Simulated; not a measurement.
# K2NaBP2: a short molecular-dynamics run

What does K2NaBP2 do over 40 steps of 2 fs under a Nosé-Hoover thermostat at 300 K? The cell is a database structure of 12 atoms, taken as it stands, without a relaxation.

Method: DFT PBE, plane waves, PAW, scalar-relativistic, no spin polarisation.

**1. The system as given**

The cell holds 12 atoms (B2K4Na2P4): a = 5.046 Å, b = 6.819 Å, c = 10.761 Å, α = 95.30°, β = 76.44°, γ = 111.72°.

Coordinates:

```xyz
12
Lattice="0.0000 5.0465 0.0000 6.3352 -2.5232 0.0000 -0.0643 2.5232 -10.4613" Properties=species:S:1:pos:R:3 pbc="T T T"
B     0.0000    2.5232    0.0000
Na    2.8624    2.5232   -9.0633
Na    3.4084    2.5232   -1.3979
P     1.9258    2.5232   -3.9137
P     4.3450    2.5232   -6.5476
K     5.3619    0.0000   -8.5789
K     0.9089    5.0465   -1.8824
B     3.1354    2.5232   -5.2306
P     4.8105    0.0000   -0.9245
P     1.4603    5.0465   -9.5368
K     4.8068    0.0000   -4.2728
K     1.4640    5.0465   -6.1885
```

**2. Molecular dynamics**

File input.yaml:

```yaml
crystal:
  lattice:
    - [-2.0e-07, 5.046497, -1.2e-07]
    - [6.3351791, -2.52324825, 6.0e-08]
    - [-0.0643231, 2.52324825, -10.46126006]
  atoms:
    - { symbol: B, position: [0.5, 0.0, 0.0] }
    - { symbol: Na, position: [0.29713, 0.46063, 0.86637] }
    - { symbol: Na, position: [0.70287, 0.53937, 0.13363] }
    - { symbol: P, position: [0.46684, 0.30779, 0.37411] }
    - { symbol: P, position: [0.53316, 0.69221, 0.62589] }
    - { symbol: K, position: [0.01732, 0.8547, 0.82006] }
    - { symbol: K, position: [0.98268, 0.1453, 0.17994] }
    - { symbol: B, position: [0.5, 0.5, 0.5] }
    - { symbol: P, position: [0.33593, 0.76023, 0.08837] }
    - { symbol: P, position: [0.66407, 0.23977, 0.91163] }
    - { symbol: K, position: [0.17723, 0.7629, 0.40844] }
    - { symbol: K, position: [0.82277, 0.2371, 0.59156] }
kpoints:
  mp_grid: { grid: [3, 3, 2] }
magnetization:
  spin_polarized: false
scf:
  occupations: { method: gaussian, width: 0.1 }
  algorithm: density_mixing
hamiltonian:
  pseudopotentials: { kind: paw }
  xc: pbe
basis:
  ecutwfc: 420
md:
  timestep: 2.0
  n_steps: 40
  ensemble: nvt_nose_hoover
  temperature: 300.0
  initial_velocities: maxwell_boltzmann
  seed: 760173
```

On the command line:

```console
$ dft run input.yaml --threads 2 --pin off --max-ram 2560MiB --backend cpu --events-out ev --progress --plain --runs-dir out
```

Output (excerpt; [...] marks lines left out):

```text
Warning: md: disabling space-group detection — thermal motion breaks the input geometry's symmetry, so no spatial operation reduces the k-mesh or symmetrises the density; time reversal is kept, so that k and −k are solved as one point where they differ and the mesh holds both, and exact [...]
Warning: RAYON_NUM_THREADS=2 ignored (pool sized by the plan → 2); use --threads N
[...]
Pseudopotentials: kind: paw
Pseudopotential: B, paw, valence charge 3, recommended cutoff 420 eV (normal), B.paw
Pseudopotential: Na, paw, valence charge 9, recommended cutoff 420 eV (normal), Na.paw
Pseudopotential: P, paw, valence charge 5, recommended cutoff 420 eV (normal), P.paw
Pseudopotential: K, paw, valence charge 9, recommended cutoff 420 eV (normal), K.paw
Functional definition: PBE
[...]
Crystal: 12 atoms, lattice volume = 334.451 Å³
Basis set: ecut = 420 eV, 6575 PW (Γ), exchange–correlation on 72×96×144 points (8 copies of the dense FFT grid, shifted against one another)
Bands: 52, of which v1, the nominal top of the filled ones, is band 40 counted from 1 (39 counted from 0)
Symmetry: 1 space group operations
k-points: 10 of 18 (time reversal used)
[...]
SCF iter   1: F=—  HF=-12463.454190 eV  |F-HF|=—  |Δ(HF+E_count)|=         —  Δρ=7.86e-4  dr2=3.05e-3  ethr=1.77e-3  ⟨swp⟩=15.0  Hψ=2970  notcnv=0
[...]
md step     0: t =     0.00 fs  T =   300.0 K  F+E_penalty+E_count = -12463.45225136 eV  E_kin = 0.426558 eV  conserved = -12463.02569336 eV  (9 SCF iters)
[...]
md step     1: t =     2.00 fs  T =   297.3 K  F+E_penalty+E_count = -12463.44834221 eV  E_kin = 0.422734 eV  conserved = -12463.02560880 eV  (8 SCF iters)
[...]
md step     2: t =     4.00 fs  T =   290.7 K  F+E_penalty+E_count = -12463.43870815 eV  E_kin = 0.413312 eV  conserved = -12463.02540000 eV  (8 SCF iters)
[... from here on, the SCF cycles and remarks between the steps are left out ...]
```

**3. The log goes on**

Output, continued (excerpt; [...] marks lines left out):

```text
md step     3: t =     6.00 fs  T =   282.3 K  F+E_penalty+E_count = -12463.42659205 eV  E_kin = 0.401422 eV  conserved = -12463.02518896 eV  (8 SCF iters)
[...]
md step    12: t =    24.00 fs  T =   208.6 K  F+E_penalty+E_count = -12463.31998072 eV  E_kin = 0.296555 eV  conserved = -12463.02503774 eV  (3 SCF iters)
[...]
md step    21: t =    42.00 fs  T =   132.4 K  F+E_penalty+E_count = -12463.20617914 eV  E_kin = 0.188322 eV  conserved = -12463.02528816 eV  (4 SCF iters)
[...]
md step    30: t =    60.00 fs  T =    91.6 K  F+E_penalty+E_count = -12463.13960214 eV  E_kin = 0.130296 eV  conserved = -12463.02541542 eV  (8 SCF iters)
[...]
md step    39: t =    78.00 fs  T =   105.9 K  F+E_penalty+E_count = -12463.14376752 eV  E_kin = 0.150589 eV  conserved = -12463.02529590 eV  (3 SCF iters)
[...]
md step    40: t =    80.00 fs  T =   104.3 K  F+E_penalty+E_count = -12463.13886919 eV  E_kin = 0.148254 eV  conserved = -12463.02506536 eV  (7 SCF iters)
NSCF: frozen V_eff on 10 k-points
[...]
SCF converged after 7 iterations
Free energy (F): -12463.138869 eV
[...]
E sigma→0 (E₀):  -12463.138869 eV
Fermi energy:    4.217888 eV
[...]
--- Forces (eV/Å), atoms counted from 1 ---
  atom   1  B     -0.52521359     0.20812245    -0.51161002
  atom   2  Na    -0.03120903     0.17728933     0.24904070
  atom   3  Na     0.14433119    -0.01339255    -0.06851138
  atom   4  P      0.23064504     0.06659692    -0.80719078
  atom   5  P     -0.53033933    -0.22078787     0.35325298
  atom   6  K     -0.20701138    -0.40391099     0.10032598
  atom   7  K     -0.18473468     0.06379099     0.15860110
  atom   8  B      0.04897078     0.08635266    -0.04694234
[...]
--- Band table (eV; the first three rows and the last of 10) ---
[...]
--- MD trajectory: 40 steps, t = 0.0 → 80.0 fs ---
  final state: T = 104.3 K   F+E_penalty+E_count = -12463.13886919 eV   E_kin = 0.148254 eV
  conserved energy: peak-to-peak 8.526e-4 eV (7.105e-5 eV/atom) over 80.0 fs
```

Run time: 3.3 min. Hardware: 2 threads of Arm Neoverse V1, shared host; peak memory 0.65 GiB.

**4. What the atoms did**

The trajectory, every 3 steps (energies from step 0); msd is the mean square displacement from the start, the centre of mass held:

```
time (fs)  T (K)  potential energy change (meV/atom)  conserved energy change (meV/atom)  msd Na (Å²)  msd K (Å²)  msd P (Å²)  msd B (Å²)
      0.0    300                                 0.0                                0.00        0.000       0.000       0.000       0.000
      6.0    282                                 2.1                                0.04        0.002       0.001       0.001       0.001
     12.0    262                                 4.5                                0.03        0.007       0.002       0.003       0.004
     18.0    236                                 7.7                                0.03        0.014       0.005       0.006       0.006
     24.0    209                                11.0                                0.05        0.024       0.009       0.010       0.008
     30.0    194                                12.9                                0.01        0.034       0.013       0.015       0.013
     36.0    161                                17.0                                0.05        0.045       0.018       0.019       0.018
     42.0    132                                20.5                                0.03        0.053       0.024       0.025       0.019
     48.0    104                                24.2                                0.04        0.059       0.030       0.031       0.017
     54.0     84                                26.8                                0.07        0.063       0.036       0.036       0.018
     60.0     92                                26.1                                0.02        0.063       0.041       0.039       0.024
     66.0     93                                26.3                                0.05        0.060       0.046       0.041       0.029
     72.0    101                                25.8                                0.04        0.056       0.051       0.044       0.029
     78.0    106                                25.7                                0.03        0.050       0.055       0.047       0.024
     80.0    104                                26.1                                0.05        0.048       0.056       0.047       0.023
```

time (fs), T (K) and a bar:
```
      0.0        300 ##############################
      4.0        291 #############################
      6.0        282 ############################
     10.0        268 ##########################
     14.0        256 ########################
     18.0        236 #####################
     20.0        225 ####################
     24.0        209 #################
     28.0        200 ################
     32.0        184 ##############
     34.0        173 ############
     38.0        150 #########
     42.0        132 #######
     46.0        114 ####
     48.0        104 ###
     52.0         87 
     56.0         85 
     60.0         92 #
     62.0         93 #
     66.0         93 #
     70.0         97 ##
     74.0        105 ###
     76.0        107 ###
     80.0        104 ###
```

**5. Snapshots as a file**

Extended XYZ, with forces in eV/Å:

```xyz
12
Lattice="0.000 5.046 0.000 6.335 -2.523 0.000 -0.064 2.523 -10.461" Properties=species:S:1:pos:R:3:forces:R:3 pbc="T T T" time_fs=10.0 T=268 dE=0.0461
B    -0.047    2.565   -0.032    0.712   -0.174    0.488
Na    2.892    2.499   -9.142   -0.067    0.028    0.123
Na    3.396    2.496   -1.372   -0.010    0.075    0.009
P     1.934    2.506   -3.866    0.472    0.035   -0.586
P     4.368    2.550   -6.548   -0.434   -0.004    0.393
K     5.395    0.043   -8.571    0.019   -0.037   -0.010
K     0.921    5.030   -1.903   -0.040    0.031    0.049
B     3.159    2.536   -5.205   -0.126   -0.079    0.043
P     4.779    0.024   -0.934   -0.357   -0.027   -0.314
P     1.417    5.023   -9.546   -0.213    0.092   -0.179
K     4.776   -0.010   -4.282    0.050    0.039    0.027
K     1.481    5.037   -6.157   -0.005    0.020   -0.043
12
Lattice="0.000 5.046 0.000 6.335 -2.523 0.000 -0.064 2.523 -10.461" Properties=species:S:1:pos:R:3:forces:R:3 pbc="T T T" time_fs=20.0 T=225 dE=0.1084
B    -0.050    2.592   -0.033   -0.731   -0.239   -0.343
Na    2.919    2.476   -9.216   -0.117    0.054    0.274
Na    3.384    2.472   -1.346    0.022    0.162   -0.020
P     1.957    2.491   -3.835    0.428    0.056   -0.646
P     4.378    2.576   -6.537   -0.578   -0.032    0.479
K     5.429    0.085   -8.563   -0.012   -0.085    0.004
K     0.932    5.014   -1.923   -0.090    0.050    0.059
B     3.172    2.542   -5.178   -0.018   -0.116   -0.137
P     4.739    0.047   -0.950    0.435   -0.074    0.034
P     1.369    5.003   -9.559    0.571    0.113    0.297
K     4.746   -0.020   -4.290    0.111    0.077    0.084
K     1.498    5.028   -6.127   -0.022    0.035   -0.085
12
Lattice="0.000 5.046 0.000 6.335 -2.523 0.000 -0.064 2.523 -10.461" Properties=species:S:1:pos:R:3:forces:R:3 pbc="T T T" time_fs=30.0 T=194 dE=0.1546
B    -0.098    2.598   -0.053   -0.001   -0.264    0.085
Na    2.941    2.455   -9.278   -0.218    0.075    0.431
Na    3.372    2.455   -1.320   -0.006    0.242   -0.051
P     1.991    2.476   -3.823    0.110    0.041   -0.354
P     4.371    2.601   -6.512   -0.322   -0.072    0.131
K     5.462    0.125   -8.554   -0.027   -0.145    0.044
K     0.941    5.000   -1.941   -0.107    0.056    0.068
B     3.184    2.538   -5.162    0.003   -0.091   -0.172
P     4.711    0.068   -0.968    0.243   -0.158   -0.206
P     1.336    4.986   -9.564    0.212    0.172    0.045
K     4.718   -0.027   -4.296    0.157    0.104    0.117
K     1.514    5.020   -6.099   -0.044    0.040   -0.137
12
Lattice="0.000 5.046 0.000 6.335 -2.523 0.000 -0.064 2.523 -10.461" Properties=species:S:1:pos:R:3:forces:R:3 pbc="T T T" time_fs=40.0 T=140 dE=0.2340
B    -0.147    2.581   -0.065    0.732   -0.195    0.465
Na    2.954    2.437   -9.323   -0.292    0.097    0.537
Na    3.360    2.448   -1.297   -0.035    0.295   -0.085
P     2.030    2.463   -3.822   -0.283    0.002    0.047
P     4.355    2.624   -6.484    0.222   -0.095   -0.552
K     5.495    0.162   -8.545   -0.051   -0.217    0.088
K     0.947    4.987   -1.958   -0.118    0.051    0.073
B     3.194    2.526   -5.159   -0.165   -0.040    0.047
P     4.689    0.084   -0.992    0.010   -0.245   -0.402
P     1.310    4.975   -9.569   -0.142    0.196   -0.184
K     4.695   -0.032   -4.299    0.190    0.116    0.142
K     1.529    5.013   -6.074   -0.068    0.036   -0.176
12
Lattice="0.000 5.046 0.000 6.335 -2.523 0.000 -0.064 2.523 -10.461" Properties=species:S:1:pos:R:3:forces:R:3 pbc="T T T" time_fs=50.0 T=94 dE=0.3052
B    -0.150    2.547   -0.048   -0.586    0.042   -0.461
Na    2.955    2.423   -9.345   -0.263    0.124    0.557
Na    3.347    2.453   -1.277    0.004    0.303   -0.109
P     2.060    2.450   -3.819   -0.676   -0.043    0.437
P     4.344    2.644   -6.472    0.416   -0.125   -0.837
K     5.527    0.193   -8.533   -0.113   -0.297    0.126
K     0.951    4.974   -1.973   -0.149    0.042    0.078
B     3.192    2.510   -5.155    0.015    0.042   -0.117
P     4.671    0.093   -1.026    0.733   -0.349    0.134
P     1.281    4.969   -9.577    0.488    0.122    0.234
K     4.675   -0.034   -4.299    0.218    0.111    0.155
K     1.543    5.006   -6.053   -0.087    0.027   -0.197
12
Lattice="0.000 5.046 0.000 6.335 -2.523 0.000 -0.064 2.523 -10.461" Properties=species:S:1:pos:R:3:forces:R:3 pbc="T T T" time_fs=60.0 T=92 dE=0.3126
B    -0.186    2.516   -0.061    0.118    0.154   -0.117
Na    2.945    2.414   -9.345   -0.224    0.150    0.501
Na    3.333    2.471   -1.261    0.030    0.235   -0.098
P     2.070    2.436   -3.805   -0.545   -0.047    0.226
P     4.346    2.661   -6.485    0.224   -0.170   -0.627
K     5.557    0.218   -8.519   -0.142   -0.362    0.148
K     0.951    4.963   -1.987   -0.160    0.041    0.110
B     3.191    2.498   -5.160    0.073    0.116   -0.129
P     4.672    0.091   -1.059    0.354   -0.350    0.057
P     1.265    4.967   -9.579    0.148    0.117    0.027
K     4.661   -0.034   -4.295    0.235    0.095    0.133
K     1.555    5.001   -6.036   -0.111    0.021   -0.230
12
Lattice="0.000 5.046 0.000 6.335 -2.523 0.000 -0.064 2.523 -10.461" Properties=species:S:1:pos:R:3:forces:R:3 pbc="T T T" time_fs=70.0 T=97 dE=0.3136
B    -0.213    2.497   -0.083    0.901    0.178    0.370
Na    2.926    2.411   -9.324   -0.157    0.171    0.388
Na    3.321    2.499   -1.248    0.068    0.118   -0.075
P     2.065    2.419   -3.784   -0.023    0.001   -0.469
P     4.354    2.673   -6.517   -0.119   -0.206   -0.196
K     5.583    0.234   -8.500   -0.159   -0.398    0.136
K     0.947    4.953   -1.998   -0.167    0.048    0.145
B     3.194    2.496   -5.175   -0.107    0.128    0.137
P     4.683    0.078   -1.091   -0.194   -0.264   -0.112
P     1.253    4.969   -9.581   -0.153    0.122   -0.166
K     4.653   -0.031   -4.287    0.243    0.079    0.094
K     1.564    4.995   -6.025   -0.133    0.024   -0.251
12
Lattice="0.000 5.046 0.000 6.335 -2.523 0.000 -0.064 2.523 -10.461" Properties=species:S:1:pos:R:3:forces:R:3 pbc="T T T" time_fs=80.0 T=104 dE=0.3134
B    -0.179    2.495   -0.085   -0.525    0.208   -0.512
Na    2.899    2.416   -9.285   -0.031    0.177    0.249
Na    3.311    2.533   -1.239    0.144   -0.013   -0.069
P     2.057    2.403   -3.776    0.231    0.067   -0.807
P     4.358    2.679   -6.556   -0.530   -0.221    0.353
K     5.607    0.241   -8.477   -0.207   -0.404    0.100
K     0.938    4.943   -2.005   -0.185    0.064    0.159
B     3.191    2.505   -5.182    0.049    0.086   -0.047
P     4.692    0.056   -1.125    0.357   -0.196    0.475
P     1.239    4.974   -9.586    0.595    0.122    0.308
K     4.650   -0.026   -4.277    0.245    0.070    0.041
K     1.571    4.990   -6.020   -0.142    0.040   -0.252
```

**6. Results**

| quantity | value |
| --- | --- |
| length | 40 steps of 2 fs |
| temperature, first and last step | 300 and 104 K |
| temperature, second half | mean 102 K, from 84 to 140 K |
| potential energy, second half | +25 meV/atom from the start |
| largest change of the conserved energy | 0.07 meV/atom |
| mean square displacement, second half | Na 0.058, K 0.040, P 0.037, B 0.023 Å² |

What this shows: Against a set 300 K the second half averages 102 K with a spread of 15 K (in equilibrium 12 atoms would scatter by about 74 K, over a far longer run); 25 meV/atom has gone into potential energy, and a thermostat that acts over some 100 fs has not made it up in 80 fs. The conserved energy strays from its start by at most 0.07 meV/atom, 0.4 % of the mean kinetic energy, which is good for a step of 2 fs. The farthest move is 0.36 Å, against a mean nearest distance of 2.4 Å at the start: no atom has changed site so far. Settings off the usual here: scf.algorithm. 80 fs on 12 atoms is far too short and small for converged averages. The k-mesh is coarse.
